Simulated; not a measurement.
A 5-atom cell of Na3OCl started from a crystallographic database, relaxed with r2SCAN in a PAW code: it is cubic, Pm-3m (No. 221); a = 4.466 Å in the conventional setting, 17.82 Å³ an atom. Around Na lie 2 O at 2.23 Å and 4 Cl at 3.16 Å; around Cl lie 12 Na at 3.16 Å; around O lie 6 Na at 2.23 Å. The primitive cell holds 5 atoms in 89.10 Å³. The values are computed, spin-unpolarised, and not measurements.

Computed values: PBE gives a gap of 2.19 eV and PBE0 (25 % exact exchange) 4.30 eV; one over PBE's mean ε∞ is 0.347. HSE06 (4×4×4) gives a least gap of 3.58 eV, direct. In PBE's bands the lowest conduction level rises by 0.052 eV from Γ to the point 0.0703 1/Å along Γ–X; the direct gap at Γ is 2.19 eV. PBEsol's static dielectric constant, on its own cell, is 15.8. r2SCAN's ε∞ is 2.65.

Q: What is the density?

A: The cell holds 3 Na, 1 Cl, 1 O: M = 3×22.990 + 1×35.450 + 1×15.999 = 120.42 u in V = 89.10 Å³. ρ = 1.66054 × M/V = 1.66054 × 120.42/89.10 = 2.244 g/cm³, for the static r2SCAN lattice.

Q: Taking the gap as linear in the share of unscreened exchange, estimate the gap of the hybrid whose share is 1/ε∞.

A: The slope is (4.30 − 2.19)/0.25 = 8.44 eV per unit share, so E_g ≈ 2.19 + 8.44 × 0.347 = 5.12 eV. The run with that share gives 5.16 eV (4×4×4 mesh), +0.04 eV from the straight line.

Q: At what wavelength does absorption set in by HSE06, excitons left aside?

A: λ = 1239.84 eV nm/E: 346 nm for the least gap. That lies in the ultraviolet, so by this gap the crystal is transparent to visible light.

Q: Estimate the electron mass at Γ from the rise of PBE's conduction level.

A: A parabola gives m*/mₑ = (ħ²/2mₑ) k²/ΔE = 3.810 × 0.0703²/0.052 = 0.362. The band flattens away from Γ; with E(1 + E/E_g) = ħ²k²/2m* the mass at the edge is 0.362/(1 + 0.052/2.19) = 0.354 (1/E_g is only a rough value for the bending). It is PBE's mass, and a gap that is too small makes it too light.

Q: With that mass, what binding energy and radius does a hydrogenic donor have?

A: E_D = 13.606 eV × m*/ε⁰² = 13.606 × 0.354/15.8² = 19 meV; a_D = 0.529 Å × ε⁰/m* = 24 Å. That spans several cells, as the model needs; central-cell and polaron corrections are left out.

Q: What refractive index and reflectivity at normal incidence follow, below the gap and above the phonons?

A: n = √2.65 = 1.628; R = ((n − 1)/(n + 1))² = (0.628/2.628)² = 5.7 % a face.

Q: As a gate dielectric 5 nm thick, what equivalent oxide thickness and capacitance would it have, with 3.9 for amorphous SiO₂?

A: EOT = t × 3.9/κ = 5 × 3.9/15.8 = 1.23 nm; C/A = ε₀κ/t = 8.854 × 15.8/5 = 28.0 fF/µm². This takes the ideal crystal's mean κ, without interface layers.

The meshes of the hybrids are coarse, so their gaps aren't converged to the digits shown.

Time and hardware: 11 timed runs behind this took 2.3 to 65 s of wall time each (median 25 s), on 2 threads of AMD EPYC 7R13 (Zen 3), plus one NVIDIA H100 GPU for 3 of the runs. Among them: PBE band structure (5 atoms), 2.9 s on 2 threads; PBEsol relaxation (5 atoms), 6.7 s on 2 threads; PBE relaxation (5 atoms), 8.6 s on 2 threads; PBE0 single point (5 atoms), 25 s on one NVIDIA H100 GPU, with 2 threads; HSE06 single point (5 atoms), 27 s on one NVIDIA H100 GPU, with 2 threads; PBEsol phonon run, 65 s on 2 threads. Launch command of the longest: `dft run input.yaml --threads 2 --pin off --max-ram 29491MiB --backend cpu --events-out ev --progress --plain --runs-dir out`. Each time covers all that its run computed. The hosts were shared, and the program was a development build.
